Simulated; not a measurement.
**YbCuBi with hamiltonian.xc, scf.occupations.width, scf.occupations.method changed**

Level of theory: PBE, no spin polarisation, scalar-relativistic; plane waves to 420 eV (PAW set soft_2), k-mesh 9×9×4. These are the settings of the reference run.

Cell:

```
CELL_PARAMETERS angstrom
4.67412 0.00000 0.00000
-2.33706 4.04791 0.00000
0.00000 0.00000 7.54113
ATOMIC_POSITIONS crystal
Bi 0.66667 0.33333 0.22194
Bi 0.33333 0.66667 0.72194
Cu 0.33333 0.66667 0.31318
Cu 0.66667 0.33333 0.81318
Yb 0.00000 0.00000 0.49008
Yb 0.00000 0.00000 0.99008
```

The reference run of this cell is solved again as a single point with these keys changed:

| key | reference run | changed run |
| --- | --- | --- |
| hamiltonian.xc | pbe | lda |
| scf.occupations.width | 0.05 | not typed |
| scf.occupations.method | gaussian | tetrahedron |

Q: How far do the results move?

A: 

| quantity | reference run | changed run |
| --- | --- | --- |
| pressure (GPa) | 0.0 | -6.0 |
| largest force (eV/Å) | 0.00 | 0.10 |
| gap on the mesh (eV) | 0.00 | 0.00 |

The Hamiltonian isn't the same, so energies aren't compared. It took 15 iterations.

Caveats: the reference run: 4f shell without a U, which puts 4f levels too near the Fermi level; a single point, atoms not relaxed again; the program warns that forces and stress by tetrahedra needn't match the slope of the energy.

Timing: of two timed runs behind this (inputs of 6 atoms), the shorter needed 12 s of wall time and the longer 56 s, on 8 threads of Arm Neoverse V1. For example: PBE cell relaxation, 56 s. Launch command: `dft run input.yaml --threads 8 --pin off --max-ram 14336MiB --backend cpu --events-out ev --progress --plain --runs-dir out`. The hosts were shared with other jobs. The program was a development build.
